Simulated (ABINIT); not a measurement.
# NiO2 (P6_3/mmc) in ABINIT: single point with PBE

Aim: the single point of NiO2 with PBE.

Everything below comes from runs of ABINIT 10.8.3 (patched build). Logs are shortened: lines on timing, memory, paths and dates and some standing lists are left out, and cuts for length are marked. The log counts tension as positive stress, the text compression.

**1. The crystal as given**

It takes space group P6_3/mmc (No. 194, hexagonal). The conventional cell has a = 2.912 Å, b = 2.912 Å, c = 10.555 Å, α = 90.00°, β = 90.00°, γ = 120.00°. Ni (site symmetry -3m) has 6 O at 1.93 Å as nearest neighbours. O (site symmetry 3m) has 3 Ni at 1.93 Å as nearest neighbours.

The cell comes from a database or a generator and needn't be the stable form of this composition.

**2. Single point, PBE, collinear spin, ferromagnetic start**

File run.abi:

```
pp_dirpath "./"
pseudos "Ni.GGA_PBE-JTH.xml, O.GGA_PBE-JTH.xml"

acell 2.9121517351 2.9121517351 10.55527 Angstrom
rprim
     1.0000000000     0.0000000000     0.0000000000
    -0.5000000000     0.8660254038     0.0000000000
     0.0000000000     0.0000000000     1.0000000000
ntypat 2
znucl 28 8
natom 6
typat 1 1 2 2 2 2
xcart
     0.0000000000     0.0000000000     5.2776350000
     0.0000000000     0.0000000000     0.0000000000
    -0.0000000002     1.6813315883     6.2178878963
    -0.0000000002     1.6813315883     9.6150171037
     1.4560758677     0.8406657940     4.3373821037
     1.4560758677     0.8406657940     0.9402528963 Angstrom

ecut 41.0
pawecutdg 63.0
pawxcdev 0

kptopt 1
ngkpt 10 10 3
nshiftk 1
shiftk 0.0 0.0 0.0

ixc 11

nband 37
occopt 3
tsmear 0.00183747

nsppol 2
spinat
     0.0000000000     0.0000000000     2.5000000000
     0.0000000000     0.0000000000     2.5000000000
     0.0000000000     0.0000000000     0.0000000000
     0.0000000000     0.0000000000     0.0000000000
     0.0000000000     0.0000000000     0.0000000000
     0.0000000000     0.0000000000     0.0000000000

nstep 100
tolvrs 1.0e-9

iomode 3
prtwf 0
prtden 0
prteig 0
prtebands 0
```

Potentials or basis: JTH PAW PBE v2.0.

Started as:

```
$ abinit run.abi > log 2>&1
```

run.abo:

```text
.Version 10.8.3 of ABINIT
 Symmetries : space group P6_3/m m c (#194); Bravais hP (primitive hexag.)
================================================================================
 Values of the parameters that define the memory need of the present run
     intxc =       0    ionmov =       0      iscf =      17    lmnmax =      18
     lnmax =       6     mgfft =     120  mpssoang =       3    mqgrid =    7127
     natom =       6  nloc_mem =       2    nspden =       2   nspinor =       1
    nsppol =       2      nsym =      24    n1xccc =       1    ntypat =       2
    occopt =       3   xclevel =       2
       mpw =        6596          nfft =      122880          nkpt =          28
 PAW method is used; the additional fine FFT grid is defined by:
   mgfftf=       144    nfftf =    230400
================================================================================
================================================================================

--------------------------------------------------------------------------------
------------- Echo of variables that govern the present computation ------------
--------------------------------------------------------------------------------
 -outvars: echo values of preprocessed input variables --------
            acell      5.5031692164E+00  5.5031692164E+00  1.9946569485E+01 Bohr
              amu      5.86900000E+01  1.59994000E+01
             ecut      4.10000000E+01 Hartree
              ixc          11
         kptrlatt       10    0    0      0   10    0      0    0    3
          kptrlen      5.50316922E+01
            natom           6
            nband          37
            ngfft          32      32     120
          ngfftdg          40      40     144
             nkpt          28
           nspden           2
           nsppol           2
            nstep         100
             nsym          24
           ntypat           2
           occopt           3
        pawecutdg      6.30000000E+01 Hartree
         pawxcdev           0
           prtden           0
        prtebands           0
           prteig           0
            prtwf           0
            rprim      1.0000000000E+00  0.0000000000E+00  0.0000000000E+00
                      -5.0000000000E-01  8.6602540380E-01  0.0000000000E+00
                       0.0000000000E+00  0.0000000000E+00  1.0000000000E+00
          spgroup         194
           spinat      0.0000000000E+00  0.0000000000E+00  2.5000000000E+00
                       0.0000000000E+00  0.0000000000E+00  2.5000000000E+00
                       0.0000000000E+00  0.0000000000E+00  0.0000000000E+00
                       0.0000000000E+00  0.0000000000E+00  0.0000000000E+00
                       0.0000000000E+00  0.0000000000E+00  0.0000000000E+00
                       0.0000000000E+00  0.0000000000E+00  0.0000000000E+00
           tolvrs      1.00000000E-09
           tsmear      1.83747000E-03 Hartree
            typat      1  1  2  2  2  2
           useylm           1
           xangst      0.0000000000E+00  0.0000000000E+00  5.2776350000E+00
                       0.0000000000E+00  0.0000000000E+00 -2.9296759463E-16
                       5.8626343684E-17  1.6813315882E+00  6.2178878963E+00
                       5.8626343684E-17  1.6813315882E+00  9.6150171037E+00
                       1.4560758675E+00  8.4066579411E-01  4.3373821037E+00
                       1.4560758675E+00  8.4066579411E-01  9.4025289630E-01
            xcart      0.0000000000E+00  0.0000000000E+00  9.9732847425E+00
                       0.0000000000E+00  0.0000000000E+00 -5.5362851761E-16
                       1.1078773333E-16  3.1772562286E+00  1.1750105206E+01
                       1.1078773333E-16  3.1772562286E+00  1.8169749022E+01
                       2.7515846082E+00  1.5886281143E+00  8.1964642794E+00
                       2.7515846082E+00  1.5886281143E+00  1.7768204631E+00
             xred      0.0000000000E+00  0.0000000000E+00  5.0000000000E-01
                       0.0000000000E+00  0.0000000000E+00 -2.7755575616E-17
                       3.3333333333E-01  6.6666666667E-01  5.8907900000E-01
                       3.3333333333E-01  6.6666666667E-01  9.1092100000E-01
                       6.6666666667E-01  3.3333333333E-01  4.1092100000E-01
                       6.6666666667E-01  3.3333333333E-01  8.9078999997E-02
            znucl       28.00000    8.00000

================================================================================

 chkinp: Checking input parameters for consistency.

[... 167 lines left out ...]
    5      1.45607586755000     0.84066579410562     4.33738210370000
    6      1.45607586755000     0.84066579410562     0.94025289630000

 cartesian forces (hartree/bohr) at end:
    1     -0.00000000000000    -0.00000000000000    -0.00000000000000
    2     -0.00000000000000    -0.00000000000000    -0.00000000000000
    3     -0.00000000000000     0.00000000000000    -0.01122098589729
    4     -0.00000000000000    -0.00000000000000     0.01122098589729
    5     -0.00000000000000    -0.00000000000000     0.01122098589729
    6      0.00000000000000     0.00000000000000    -0.01122098589729
 frms,max,avg= 5.2896235E-03 1.1220986E-02   0.000E+00  0.000E+00  0.000E+00 h/b

 cartesian forces (eV/Angstrom) at end:
    1     -0.00000000000000    -0.00000000000000    -0.00000000000000
    2     -0.00000000000000    -0.00000000000000    -0.00000000000000
    3     -0.00000000000000     0.00000000000000    -0.57700629435263
    4     -0.00000000000000    -0.00000000000000     0.57700629435263
    5     -0.00000000000000    -0.00000000000000     0.57700629435263
    6      0.00000000000000     0.00000000000000    -0.57700629435263
 frms,max,avg= 2.7200338E-01 5.7700629E-01   0.000E+00  0.000E+00  0.000E+00 e/A
 length scales=  5.503169216426  5.503169216426 19.946569485011 bohr
              =  2.912151735100  2.912151735100 10.555270000000 angstroms
 Fermi (or HOMO) energy (hartree) =   0.07218   Average Vxc (hartree)=  -0.34512
 Magnetization (Bohr magneton)=  9.66267066E-11
 Total spin up =  3.00000000E+01   Total spin down =  3.00000000E+01
 Eigenvalues (hartree) for nkpt=  28  k points, SPIN UP:
 kpt#   1, nband= 37, wtk=  0.00333, kpt=  0.0000  0.0000  0.0000 (reduced coord)
  -3.76650   -3.76650   -2.31285   -2.31285   -2.31285   -2.31285   -2.30082   -2.30082
  -0.63950   -0.63862   -0.56345   -0.56186   -0.12846   -0.12846   -0.12833   -0.12833
  -0.12493   -0.11525   -0.01297   -0.01297   -0.01295   -0.01295    0.00338    0.01789
   0.01789    0.01843    0.01843    0.02423    0.04629    0.05132    0.13035    0.13035
   0.13081    0.13081    0.30531    0.36972    0.37344
      occupation numbers for kpt#   1
   1.00000    1.00000    1.00000    1.00000    1.00000    1.00000    1.00000    1.00000
   1.00000    1.00000    1.00000    1.00000    1.00000    1.00000    1.00000    1.00000
   1.00000    1.00000    1.00000    1.00000    1.00000    1.00000    1.00000    1.00000
   1.00000    1.00000    1.00000    1.00000    1.00000    0.99999    0.00000    0.00000
   0.00000    0.00000    0.00000    0.00000    0.00000
 prteigrs : prtvol=0 or 1, do not print more k-points.

 Eigenvalues (hartree) for nkpt=  28  k points, SPIN DOWN:
 kpt#   1, nband= 37, wtk=  0.00333, kpt=  0.0000  0.0000  0.0000 (reduced coord)
  -3.76650   -3.76650   -2.31285   -2.31285   -2.31285   -2.31285   -2.30082   -2.30082
  -0.63950   -0.63862   -0.56345   -0.56186   -0.12846   -0.12846   -0.12833   -0.12833
  -0.12493   -0.11525   -0.01297   -0.01297   -0.01295   -0.01295    0.00338    0.01789
   0.01789    0.01843    0.01843    0.02423    0.04629    0.05132    0.13035    0.13035
   0.13081    0.13081    0.30531    0.36972    0.37344
      occupation numbers for kpt#   1
   1.00000    1.00000    1.00000    1.00000    1.00000    1.00000    1.00000    1.00000
   1.00000    1.00000    1.00000    1.00000    1.00000    1.00000    1.00000    1.00000
   1.00000    1.00000    1.00000    1.00000    1.00000    1.00000    1.00000    1.00000
   1.00000    1.00000    1.00000    1.00000    1.00000    0.99999    0.00000    0.00000
   0.00000    0.00000    0.00000    0.00000    0.00000
 prteigrs : prtvol=0 or 1, do not print more k-points.

--- !EnergyTerms
iteration_state     : {dtset: 1, }
comment             : Components of total free energy in Hartree
kinetic             :  8.69958533592778E+01
hartree             :  1.93760676445313E+02
xc                  : -2.48342460532371E+01
Ewald energy        : -1.54950464410833E+02
psp_core            :  7.15118114325694E+00
local_psp           : -5.07504725336498E+02
PAW spherical_terms : -6.79525458176786E+00
internal            : -4.06176979434489E+02
'-kT*entropy'       : -3.99400040920049E-07
total_energy        : -4.06176979833889E+02
total_energy_eV     : -1.10526386824860E+04
...

--- !EnergyTermsDC
iteration_state     : {dtset: 1, }
comment             : '"Double-counting" decomposition of free energy'
band_energy         : -4.90602853025117E+01
Ewald energy        : -1.54950464410833E+02
psp_core            :  7.15118114325694E+00
xc_dc               : -1.86317889769000E+02
PAW spherical_terms : -2.29995221305784E+01
internal            : -4.06176980469667E+02
'-kT*entropy'       : -3.99400040920049E-07
total_energy_dc     : -4.06176980869067E+02
total_energy_dc_eV  : -1.10526387106546E+04
...

--- !EnergyTermsWithPAWCore
iteration_state     : {dtset: 1, }
comment             : 'Components of total free energy, including PAW core contributions'
Total energy        : -3.34248048951050E+03
Total energy DC     : -3.34248049054567E+03
Total energy (eV)   : -9.09535276197258E+04
Total energy DC (eV): -9.09535276478944E+04
...

 Cartesian components of stress tensor (hartree/bohr^3)
  sigma(1 1)=  4.04320624E-04  sigma(3 2)=  0.00000000E+00
  sigma(2 2)=  4.04320623E-04  sigma(3 1)=  0.00000000E+00
  sigma(3 3)=  1.49267260E-04  sigma(2 1)=  0.00000000E+00

-Cartesian components of stress tensor (GPa)         [Pressure= -9.3942E+00 GPa]
- sigma(1 1)=  1.18955234E+01  sigma(3 2)=  0.00000000E+00
- sigma(2 2)=  1.18955234E+01  sigma(3 1)=  0.00000000E+00
- sigma(3 3)=  4.39159442E+00  sigma(2 1)=  0.00000000E+00

== END DATASET(S) ==============================================================
================================================================================

 -outvars: echo values of variables after computation  --------
            acell      5.5031692164E+00  5.5031692164E+00  1.9946569485E+01 Bohr
           etotal     -4.0617698087E+02
            fcart     -0.0000000000E+00 -7.4735918097E-45 -0.0000000000E+00
                      -0.0000000000E+00 -7.4735918097E-45 -0.0000000000E+00
                      -0.0000000000E+00  4.5198666681E-28 -1.1220985897E-02
                      -3.9143193564E-28 -4.5198666681E-28  1.1220985897E-02
                      -1.9571596782E-28 -1.1299666670E-28  1.1220985897E-02
                       5.8714790346E-28  1.1299666670E-28 -1.1220985897E-02
            rprim      1.0000000000E+00  0.0000000000E+00  0.0000000000E+00
                      -5.0000000000E-01  8.6602540380E-01  0.0000000000E+00
                       0.0000000000E+00  0.0000000000E+00  1.0000000000E+00
           strten      4.0432062387E-04  4.0432062336E-04  1.4926726024E-04
                       0.0000000000E+00  0.0000000000E+00  0.0000000000E+00
           xangst      0.0000000000E+00  0.0000000000E+00  5.2776350000E+00
                       0.0000000000E+00  0.0000000000E+00 -2.9296759463E-16
                       5.8626343684E-17  1.6813315882E+00  6.2178878963E+00
                       5.8626343684E-17  1.6813315882E+00  9.6150171037E+00
                       1.4560758675E+00  8.4066579411E-01  4.3373821037E+00
                       1.4560758675E+00  8.4066579411E-01  9.4025289630E-01
             xred      0.0000000000E+00  0.0000000000E+00  5.0000000000E-01
                       0.0000000000E+00  0.0000000000E+00 -2.7755575616E-17
                       3.3333333333E-01  6.6666666667E-01  5.8907900000E-01
                       3.3333333333E-01  6.6666666667E-01  9.1092100000E-01
                       6.6666666667E-01  3.3333333333E-01  4.1092100000E-01
                       6.6666666667E-01  3.3333333333E-01  8.9078999997E-02
 Calculation completed.
```

Run time: 8 min. Hardware: 1 thread of AMD EPYC 9R45 (Zen 5), shared host; peak memory 0.5 GiB.

Results:

```yaml
Free_energy: -11052.6387 eV
Pressure: -9.4 GPa
Largest_force: 0.577 eV/Å
Band_gap_on_the_k_mesh: 0.96 eV, indirect (least direct gap 1.26 eV)
Net_moment: 0.00 μB per cell
Valence_electrons_inside_the_program's_atomic_spheres: Ni 15.70; O 4.46
```

Forces in eV/Å, atoms in the order of the input:
```
Ni   0.000  0.000  0.000
Ni   0.000  0.000  0.000
O    0.000  0.000 -0.577
O    0.000  0.000  0.577
O    0.000  0.000  0.577
O    0.000  0.000 -0.577
```

Caveat: the starting moments collapsed, and a magnetic state may lie lower; an odd mesh through Γ misses points on the zone boundary, where band edges often lie.

**3. The reference run**

An earlier run on the cell as given: functional PBE; potentials or basis JTH PAW PBE v2.0; cutoff 1116 eV; k mesh 10 × 10 × 3; occupations fermi-dirac, width 0.05 eV; collinear spin, ferromagnetic start; starting moments [1.0, 1.0, 0.0, 0.0, 0.0, 0.0] μB.

- Pressure: -9.4 GPa
- Largest force: 0.577 eV/Å
- Band gap on the k mesh: 0.96 eV, indirect (least direct gap 1.26 eV)
- Net moment: 0.00 μB per cell
- Valence electrons inside the program's atomic spheres: Ni 15.70; O 4.46
